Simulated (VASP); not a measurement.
# AgI (Fm-3m) in VASP: electric field gradients with PBE

Aim: the electric field gradients of AgI with PBE.

All numbers are computed with VASP 6.6.1; they aren't measurements. Logs are shortened: lines on timing, memory, paths and dates and some standing lists are left out, and cuts for length are marked.

**1. Starting point**

Symmetry: Fm-3m, No. 225, cubic system. Conventional cell: a = 6.067 Å, b = 6.067 Å, c = 6.067 Å, α = 90.00°, β = 90.00°, γ = 90.00°. Around Ag (site symmetry m-3m) lie 6 I at 3.03 Å. I (site symmetry m-3m) is surrounded by 6 Ag at 3.03 Å.

Measurements of this composition are mostly on another form, of space group No. 229.

**2. Electric field gradients, PBE**

File INCAR:

```
ALGO     = Normal         # electronic algorithm
EDIFF    = 1E-8           # SCF threshold, eV
ENCUT    = 520            # plane-wave cutoff, eV
GGA      = PE             # functional
ISIF     = 2              # what is computed and relaxed
ISMEAR   = -1             # smearing method
LASPH    = True           # aspherical terms in the spheres
LCHARG   = False          # write CHGCAR
LEFG     = True         
LREAL    = False          # projectors in reciprocal space
LWAVE    = False          # write WAVECAR
NBANDS   = 16             # bands
NELM     = 100            # most SCF steps
PREC     = Accurate       # precision mode
SIGMA    = 0.02           # smearing width, eV
```

File KPOINTS:

```
k-points
0
Gamma
  8 8 8
```

File POSCAR:

```
AgI
1.0
    0.0000000000      3.0335000000      3.0335000000
    3.0335000000      0.0000000000      3.0335000000
    3.0335000000      3.0335000000      0.0000000000
Ag I
1 1
Direct
    0.0000000000      0.0000000000      0.0000000000
    0.5000000000      0.5000000000      0.5000000000
```

Potentials or basis: VASP PAW PBE potentials, release 64 (Ag, I).

Run with:

```bash
> cat potpaw_PBE.64/Ag/POTCAR potpaw_PBE.64/I/POTCAR > POTCAR
> mpirun -np 1 vasp_std > vasp.out
```

OUTCAR:

```text
EDIFF = 1E-8
   ENCUT = 520
   GGA = PE
   ISIF = 2
   ISMEAR = -1
   LASPH = True
   LREAL = False
   NELM = 100
   PREC = Accurate

 ion  position               nearest neighbor table
   1  0.000  0.000  0.000-   2 3.03   2 3.03   2 3.03   2 3.03   2 3.03   2 3.03
   2  0.500  0.500  0.500-   1 3.03   1 3.03   1 3.03   1 3.03   1 3.03   1 3.03

  LATTYP: Found a face centered cubic cell.
 ALAT       =     6.0670000000

  Lattice vectors:

 A1 = (   0.0000000000,   3.0335000000,   3.0335000000)
 A2 = (   3.0335000000,   0.0000000000,   3.0335000000)
 A3 = (   3.0335000000,   3.0335000000,   0.0000000000)

Analysis of symmetry for initial positions (statically):
=====================================================================
 Subroutine PRICEL returns:
 Original cell was already a primitive cell.

 Routine SETGRP: Setting up the symmetry group for a
 face centered cubic supercell.

 Subroutine GETGRP returns: Found 48 space group operations
 (whereof 48 operations were pure point group operations)
 out of a pool of 48 trial point group operations.

The static configuration has the point symmetry O_h .

Analysis of symmetry for dynamics (positions and initial velocities):
=====================================================================
 Subroutine PRICEL returns:
 Original cell was already a primitive cell.

 Routine SETGRP: Setting up the symmetry group for a
 face centered cubic supercell.

 Subroutine GETGRP returns: Found 48 space group operations
 (whereof 48 operations were pure point group operations)
 out of a pool of 48 trial point group operations.

The dynamic configuration has the point symmetry O_h .

 Subroutine INISYM returns: Found 48 space group operations
 (whereof 48 operations are pure point group operations),
 and found     1 'primitive' translations

----------------------------------------------------------------------------------------

                                     Primitive cell

  volume of cell :      55.8293

  direct lattice vectors                    reciprocal lattice vectors
     0.000000000  3.033500000  3.033500000    -0.164826108  0.164826108  0.164826108
     3.033500000  0.000000000  3.033500000     0.164826108 -0.164826108  0.164826108
     3.033500000  3.033500000  0.000000000     0.164826108  0.164826108 -0.164826108

  length of vectors
     4.290016841  4.290016841  4.290016841     0.285487194  0.285487194  0.285487194

  position of ions in fractional coordinates (direct lattice)
     0.000000000  0.000000000  0.000000000
     0.500000000  0.500000000  0.500000000

  ion indices of the primitive-cell ions
   primitive index   ion index
                 1           1
                 2           2

----------------------------------------------------------------------------------------

 KPOINTS: k-points

Automatic generation of k-mesh.
 Grid dimensions read from file:
 generate k-points for:    8    8    8

 Generating k-lattice:

  Cartesian coordinates                     Fractional coordinates (reciprocal lattice)
    -0.020603264  0.020603264  0.020603264     0.125000000  0.000000000  0.000000000
     0.020603264 -0.020603264  0.020603264     0.000000000  0.125000000  0.000000000
     0.020603264  0.020603264 -0.020603264     0.000000000  0.000000000  0.125000000

  Length of vectors
     0.035685899  0.035685899  0.035685899

  Shift w.r.t. Gamma in fractional coordinates (k-lattice)
     0.000000000  0.000000000  0.000000000

 Subroutine IBZKPT returns following result:
 ===========================================

 Found     29 irreducible k-points:

 Following reciprocal coordinates:
            Coordinates               Weight
  0.000000  0.000000  0.000000      1.000000
  0.125000  0.000000  0.000000      8.000000
  0.250000  0.000000  0.000000      8.000000
  0.375000  0.000000  0.000000      8.000000
  0.500000  0.000000  0.000000      4.000000
  0.125000  0.125000  0.000000      6.000000
[... 16 lines left out ...]
  0.500000  0.250000  0.125000     48.000000
 -0.375000  0.250000  0.125000     24.000000
 [... further k-points ...]
   k-points           NKPTS =     29   k-points in BZ     NKDIM =     29   number of bands    NBANDS=     16
   number of dos      NEDOS =    301   number of ions     NIONS =      2
   total plane-waves  NPLWV =  32768
   dimension x,y,z NGX =    32 NGY =   32 NGZ =   32
   dimension x,y,z NGXF=    64 NGYF=   64 NGZF=   64
   ions per type =               1   1
   NGX,Y,Z   is equivalent  to a cutoff of  12.40, 12.40, 12.40 a.u.
   NGXF,Y,Z  is equivalent  to a cutoff of  24.80, 24.80, 24.80 a.u.
 SYSTEM =  unknown system
   PREC   = accura    normal or accurate (medium, high low for compatibility)
   ISTART =      0    job   : 0-new  1-cont  2-samecut
   ICHARG =      2    charge: 1-file 2-atom 10-const
   ISPIN  =      1    spin polarized calculation?
   LNONCOLLINEAR =      F non collinear calculations
   LSORBIT =      F    spin-orbit coupling
   LASPH  =      T    aspherical Exc in radial PAW
   ENCUT  =  520.0 eV  38.22 Ry    6.18 a.u.   7.98  7.98  7.98*2*pi/ulx,y,z
   NELM   =    100;   NELMIN=  2; NELMDL= -5     # of ELM steps
   EDIFF  = 0.1E-07   stopping-criterion for ELM
   LREAL  =      F    real-space projection
   EDIFFG = 0.1E-06   stopping-criterion for IOM
   NSW    =      0    number of steps for IOM
   IBRION =     -1    ionic relax: 0-MD 1-quasi-New 2-CG
   NFREE  =      0    steps in history (QN), initial steepest desc. (CG)
   ISIF   =      2    stress and relaxation
   ISYM   =      2    0-nonsym 1-usesym 2-fastsym
   POTIM  = 0.5000    time-step for ionic-motion
   TEBEG  =    0.0;   TEEND  =   0.0 temperature during run
   PSTRESS=    0.0 pullay stress
   NELECT =      18.0000    total number of electrons
   NUPDOWN=      -1.0000    fix difference up-down
   EMIN   =  10.00;   EMAX   =-10.00  energy-range for DOS
   EFERMI =   0.00;   METHOD = LEGACY
   ISMEAR =    -1;   SIGMA  =   0.02  broadening in eV -4-tet -1-fermi 0-gaus
   EFERMI_NEDOS =   21; number of points for ismear=-14 and -15
   IALGO  =     38    algorithm
   IMIX   =      4    mixing-type and parameters
     AMIX     =   0.40;   BMIX     =  1.00
     AMIX_MAG =   1.60;   BMIX_MAG =  1.00
  volume/ion in A,a.u.               =      27.91       188.38
  Fermi-wavevector in a.u.,A,eV,Ry     =   1.122565  2.121341 17.145425  1.260153
  Thomas-Fermi vector in A             =   2.259226
   LORBIT       =      0    0 simple, 1 ext, 2 COOP (PROOUT), +10 PAW based schemes
   GGA     = PE    functional components
   LHFCALC =     F    Hartree Fock is set to
   AEXX    =    0.0000 exact exchange contribution
   IVDW    =     0    specifies the selected vdW correction
   LEPSILON=     F    determine dielectric tensor
   LRPA    =     F    only Hartree local field effects (RPA)
 non-spin polarized calculation
  energy-cutoff  :      520.00
  volume of cell :       55.83
 maximum number of plane-waves:      1540
   NGX = 15   NGY = 15   NGZ = 15

 number of electron      17.9999998 magnetization

 Free energy of the ion-electron system (eV)
  ---------------------------------------------------
  ext. energy  EPLUGINS =         0.00000000
  ---------------------------------------------------
  free energy    TOTEN  =        -4.58802060 eV

  energy without entropy =       -4.58802060  energy(sigma->0) =       -4.58802060

 E-fermi :   5.4861     XC(G=0):  -9.6843

 val. band max:        5.1728453625   @ k =   0.5000   0.0000   0.0000
 cond. band min:       5.7776240868   @ k =   0.5000   0.5000   0.0000
 fundamental gap:      0.6047787243
 Fermi energy:         5.4861474594

 k-point     1 :       0.0000    0.0000    0.0000
  band No.  band energies     occupation
      1      -7.9183      2.00000
      2       1.8454      2.00000
      3       1.8454      2.00000
      4       1.8922      2.00000
      5       1.8922      2.00000
      6       1.8922      2.00000
[... 8 lines left out ...]
     15      14.6463      0.00000
     16      14.6463      0.00000

 k-point     2 :       0.1250    0.0000    0.0000
  band No.  band energies     occupation
      1      -7.8371      2.00000
      2       1.6542      2.00000
      3       1.6542      2.00000
      4       1.7692      2.00000
      5       1.9199      2.00000
      6       1.9199      2.00000
[... 8 lines left out ...]
     15      14.0644      0.00000
     16      14.3131      0.00000
[... 387 lines left out ...]
      5       2.0491      2.00000
      6       2.1225      2.00000
[... 8 lines left out ...]
     15      16.7478      0.00000
     16      17.2222      0.00000

 k-point    24 :      -0.3750    0.2500    0.1250
  band No.  band energies     occupation
      1      -7.2371      2.00000
      2       0.3615      2.00000
      3       1.0458      2.00000
      4       1.0511      2.00000
      5       2.0935      2.00000
      6       2.1271      2.00000
[... 8 lines left out ...]
     15      15.6796      0.00000
     16      17.7179      0.00000

 [... further k-points ...]
[... 5 lines left out ...]
  --------------------------------------------------------------------------------------
  -------------------------------------------------------------------------------------
  Total        0.5891652      0.5891652      0.5891652     -0.0000000     -0.0000000      0.0000000
  in kB       16.9077447     16.9077447     16.9077447     -0.0000000     -0.0000000      0.0000000
  external PRESSURE =      16.9077447 kB  Pullay stress =       0.0000000 kB

 VOLUME and BASIS-vectors are now :
 -----------------------------------------------------------------------------
  energy-cutoff  :      520.00
  volume of cell :       55.83
      direct lattice vectors                 reciprocal lattice vectors
     0.000000000  3.033500000  3.033500000    -0.164826108  0.164826108  0.164826108
     3.033500000  0.000000000  3.033500000     0.164826108 -0.164826108  0.164826108
     3.033500000  3.033500000  0.000000000     0.164826108  0.164826108 -0.164826108

 POSITION                                       TOTAL-FORCE (eV/Angst)
 -----------------------------------------------------------------------------------
      0.00000      0.00000      0.00000         0.000000      0.000000     -0.000000
      3.03350      3.03350      3.03350         0.000000     -0.000000      0.000000
 -----------------------------------------------------------------------------------
    total drift:                                0.000000     -0.000000     -0.000000

  FREE ENERGIE OF THE ION-ELECTRON SYSTEM (eV)
  ---------------------------------------------------
  free  energy   TOTEN  =        -4.5880205996 eV

  energy  without entropy=       -4.5880205961  energy(sigma->0) =       -4.58802060

 Electric field gradients (V/A^2)
---------------------------------------------------------------------
 ion       V_xx      V_yy      V_zz      V_xy      V_xz      V_yz
---------------------------------------------------------------------
   1      -0.000    -0.000    -0.000     0.001     0.001     0.001
   2       0.000     0.000    -0.000     0.000     0.000     0.000
---------------------------------------------------------------------

 Electric field gradients after diagonalization (V/A^2)
 (convention: |V_zz| > |V_xx| > |V_yy|)
----------------------------------------------------------------------
 ion       V_xx      V_yy      V_zz     asymmetry (V_yy - V_xx)/ V_zz
----------------------------------------------------------------------
   1      -0.001    -0.001     0.003       0.000
   2      -0.000    -0.000     0.001       0.000
----------------------------------------------------------------------

           NMR quadrupolar parameters

 Cq : quadrupolar parameter    Cq=e*Q*V_zz/h
 eta: asymmetry parameters     (V_yy - V_xx)/ V_zz
 Q  : nuclear electric quadrupole moment in mb (millibarn)
----------------------------------------------------------------------
 ion       Cq(MHz)       eta       Q (mb)
----------------------------------------------------------------------
   1       0.000       0.000       1.000
   2       0.000       0.000       1.000
----------------------------------------------------------------------
```

Run time: 14 s. Hardware: 1 thread of AMD EPYC 9R45 (Zen 5), shared host; peak memory 0.16 GiB.

What came out:

```
Free energy            : -4.5880 eV
Pressure               : 1.7 GPa
Band gap on the k mesh : 0.60 eV, indirect (least direct gap 2.44 eV)
```

Levels at points of the mesh, in eV from the valence-band top:
| k point | band 7 | band 8 | band 9 | band 10 | band 11 | band 12 |
| --- | --- | --- | --- | --- | --- | --- |
| (0.00, 0.00, 0.00) | -1.41 | -1.41 | -1.41 | 1.04 | 8.12 | 8.12 |
| (0.50, 0.00, 0.00) | -2.71 | 0.00 | 0.00 | 3.30 | 5.28 | 5.28 |
| (0.50, 0.50, 0.00) | -2.77 | -2.54 | -2.54 | 0.60 | 5.52 | 9.45 |

Electric field gradients, principal values (V/Å²):
```tsv
atom	Vxx	Vyy	Vzz
1 Ag	-0.001	-0.001	0.003
2 I	0.000	0.000	0.001
```

Caveat: spin-orbit coupling is left out, which moves the levels of the heavy elements.
